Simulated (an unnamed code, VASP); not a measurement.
**One calculation of Al2Ru, two programs**

File INCAR:

```
ALGO = Normal
EDIFF = 1E-7
EDIFFG = -0.001
ENCUT = 600
IBRION = 2
ISIF = 3
ISMEAR = -1
LASPH = T
LCHARG = F
LREAL = F
LWAVE = F
NELM = 100
NSW = 80
PREC = Accurate
SIGMA = 0.15
```

File KPOINTS:

```
k-points
0
Gamma
  18 18 18
```

File POSCAR:

```
Al2Ru
1.0
   -1.5494425416      1.5494425416      4.1758545428
    1.5494425416     -1.5494425416      4.1758545428
    1.5494425416      1.5494425416     -4.1758545428
Al Ru
2 1
Direct
    0.6590718788      0.6590718788      0.0000000000
    0.3409281212      0.3409281212      0.0000000000
    0.0000000000      0.0000000000      0.0000000000
```

Input for the unnamed code:

```yaml
crystal:
  lattice:
    - [-1.5494425416, 1.5494425416, 4.1758545428]
    - [1.5494425416, -1.5494425416, 4.1758545428]
    - [1.5494425416, 1.5494425416, -4.1758545428]
  atoms:
    - { symbol: Al, position: [0.6590718788, 0.6590718788, 0.0] }
    - { symbol: Al, position: [0.3409281212, 0.3409281212, 0.0] }
    - { symbol: Ru, position: [0.0, 0.0, 0.0] }
basis:
  ecutwfc: 420
kpoints:
  mp_grid: { grid: [18, 18, 18] }
hamiltonian:
  xc: lda
scf:
  occupations: { method: fermi_dirac, width: 0.15 }
output:
  forces: true
  stress: true
  eigenvalues: true
relax:
  adjacent_minimum: "off"
  f_tol: 0.001
  max_steps: 60
  cell: { stress_tol: 0.01 }
```

Alike in both runs: task relaxation of cell and atoms; functional LDA; k mesh 18 × 18 × 18; occupations fermi-dirac, width 0.15 eV; no spin polarisation.

|  | VASP | unnamed code |
| --- | --- | --- |
| version | VASP 6.6.1 | unnamed code |
| potentials or method | VASP PAW LDA potentials, release 64 (Al, Ru_pv) | scalar-relativistic, plane waves, PAW |
| plane-wave cutoff (eV) | 600 | 420 |
| valence electrons in the cell | 20 | 22 |

|  | VASP | unnamed code | unnamed code less VASP |
| --- | --- | --- | --- |
| gap on the k mesh at the Fermi level, each at its own relaxed structure (eV) | none | none | - |
| relaxed volume (Å³/atom) | 13.41 | 13.38 | -0.028 |
| relaxed cell length with the largest relative difference (Å) | 4.715 | 4.713 | -0.0025 |

A gap of «none» marks a metal or a gap that the smearing closes. The two sets of potentials don't hold the same shells in valence.

Cost of the runs:

|  | unnamed code | VASP |
| --- | --- | --- |
| wall time | 71 s | not given |
| run on | 1 thread | 1 core |
| processor | AMD EPYC (Zen 3) | Intel Xeon 6975P-C (Granite Rapids) |
| launch command | `dft run input.yaml --threads 1 --pin off --max-ram 3072MiB --backend cpu --events-out ev --progress --plain --runs-dir out` | `mpirun -np 1 vasp_std > vasp.out` |

Each time is that of a single run on a shared host, so it is rough. The unnamed code's time covers its whole relaxation, of 4 steps. The unnamed code was a development build.
